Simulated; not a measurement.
Relaxed bulk Hf2Si, space group I4/mcm (No. 140):

```cif
data_structure
_symmetry_space_group_name_H-M 'I4/mcm'
_symmetry_Int_Tables_number 140
_cell_length_a 6.5838
_cell_length_b 6.5838
_cell_length_c 5.1932
_cell_angle_alpha 90.000
_cell_angle_beta 90.000
_cell_angle_gamma 90.000
_cell_volume 225.10
loop_
_atom_site_label
_atom_site_type_symbol
_atom_site_symmetry_multiplicity
_atom_site_Wyckoff_symbol
_atom_site_fract_x
_atom_site_fract_y
_atom_site_fract_z
_atom_site_occupancy
Hf1 Hf 8 h 0.15690 0.34310 0.50000 1
Si1 Si 4 a 0.00000 0.00000 0.75000 1
```

Miller indices refer to the conventional cell of I4/mcm (No. 140), a = 6.584 Å, b = 6.584 Å, c = 5.193 Å, α = 90.00°, β = 90.00°, γ = 90.00°.

The (100) slab of 12 planes, 12.1 Å thick with 15 Å of vacuum as cut; outer planes Si (top) and Hf (bottom).

Computed with DFT PBE, scalar-relativistic, plane waves, PAW. Cutoff 420 eV; k points 7×6×1 on the computed 24-atom cell (Γ-centred); Gaussian smearing, width 0.10 eV; no spin polarisation. A dipole correction removes the field between periodic images along c.

The slab's inner planes relax by over 3 % too, so it holds no bulk-like region.

With the atoms at the bulk's places:

```
Surface energy (mean of both faces)   : 2.62 J/m²
Work function                         : 4.56 eV (top), 3.41 eV (bottom)
Dipole of the slab along +c, per cell : -0.22 e·Å
```

Q: What changes when all atoms relax?

A: The energy falls by 0.039 J/m² a face, and the largest move is 0.14 Å.

```json
{
 "Surface energy (mean of both faces)": "2.58 J/m²",
 "Work function": "4.52 eV (top), 3.51 eV (bottom)",
 "Dipole of the slab along +c, per cell": "-0.19 e·Å"
}
```

```tsv
plane (bottom to top)	atoms	spacing to next, bulk (Å)	relaxed (Å)	change (%)
1	Hf2	1.226	1.106	-9.8
2	Hf2	1.033	1.042	+0.9
3	Si2	1.033	0.994	-3.8
4	Hf2	1.226	1.253	+2.2
5	Hf2	1.033	1.016	-1.7
6	Si2	1.033	1.038	+0.5
7	Hf2	1.226	1.215	-0.9
8	Hf2	1.033	1.046	+1.2
9	Si2	1.033	1.004	-2.8
10	Hf2	1.226	1.203	-1.9
11	Hf2	1.033	0.984	-4.7
12	Si2
```

With no bulk-like middle, the error of these values can't be bounded. Other terminations of this plane can be more stable.

Spin-orbit coupling is left out, which matters for the bands of heavy elements. Hf2Si comes from a database of computed cells and wasn't matched to a measured crystal.

Worked out: the slab's 24 atoms lie 11.021 eV above the same atoms in the bulk. Shared over two faces of 34.19 Å² this is 161.2 meV/Å², and 1 eV/Å² is 16.02 J/m², which gives 2.58 J/m². The faces differ by 1.01 eV because the slab carries a dipole: a dipole layer of p per area A shifts the vacuum level by e·p/(ε0·A) = 180.95 V·Å × 0.1906 e·Å / 34.19 Å² = 1.01 eV.

The two faces differ mainly in their surface dipoles. The cut runs between a Si plane and a Hf plane, leaving the more electronegative Si outermost on one side and electropositive Hf on the other. Charge transfer from Hf to Si puts negative charge outward at the top and positive charge outward at the bottom, which fits work functions of 4.52 and 3.51 eV.

Both outermost spacings contract, by 9.8 % at the Hf face and 4.7 % at the Si face, as expected when atoms that have lost neighbours strengthen their remaining bonds inward. Drawing the outer planes in probably also flattens the charge separation, in line with the smaller dipole and the closer work functions after relaxation. The energy gained, 0.039 J/m² a face, is slight beside the surface energy, so the cost lies mostly in the bonds cut and little of it is recovered by moving atoms. Because the faces are inequivalent, their mean energy doesn't show which of the two is cheaper to form.

Wall time of the runs, where recorded: PBE cell relaxation (6 atoms), 39 s; PBE single point (2 runs, 6 to 24 atoms), 14 s to 2.5 min each; PBE relaxation (24 atoms), 9.1 min. They ran on 8 threads of Arm Neoverse V1. Launch command: `dft run input.yaml --threads 8 --pin off --max-ram 15360MiB --backend cpu --events-out ev --progress --plain --runs-dir out`. The times give a sense of scale, and aren't a controlled comparison. The hosts were shared with other jobs. The program was a development build.
